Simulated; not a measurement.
A run of the program is set up as follows.

The input input.yaml:

```yaml
crystal:
  lattice:
    - [0.0, 2.731, 2.731]
    - [2.731, 0.0, 2.731]
    - [2.731, 2.731, 0.0]
  atoms:
    - { symbol: Ca, position: [0.0, 0.0, 0.0] }
    - { symbol: F, position: [0.75, 0.75, 0.75] }
    - { symbol: F, position: [0.25, 0.25, 0.25] }
hamiltonian:
  xc: pbe
  pseudopotentials: { kind: paw, source: dft }
kpoints:
  mp_grid: { grid: [8, 8, 8] }
scf:
  occupations: { method: fermi_dirac, width: 0.05 }
output:
  forces: true
  stress: true
  eigenvalues: true
  write_density: true
  write_potential: true
  elf: true
  volumetric_format: npy
```

Potentials or basis: built-in PAW earlier set.

Run with:

```console
$ dft run input.yaml --threads 2 --pin off --max-ram 5632MiB --backend cpu --events-out ev --progress --plain --runs-dir out
```

**Question.** Estimate the band gap on the k mesh.

**Answer.** 7.29 eV, indirect (least direct gap 7.55 eV).

**Question.** Estimate the pressure.

**Answer.** 2.2 GPa.

A k mesh can miss the band edges.

Time and hardware: the PBE single point behind this (3 atoms in its input) took 1 s (wall time) on 2 threads of AMD EPYC 9R45 (Zen 5), with a peak memory of 0.47 GiB. The host was shared with other jobs. The program was a development build.
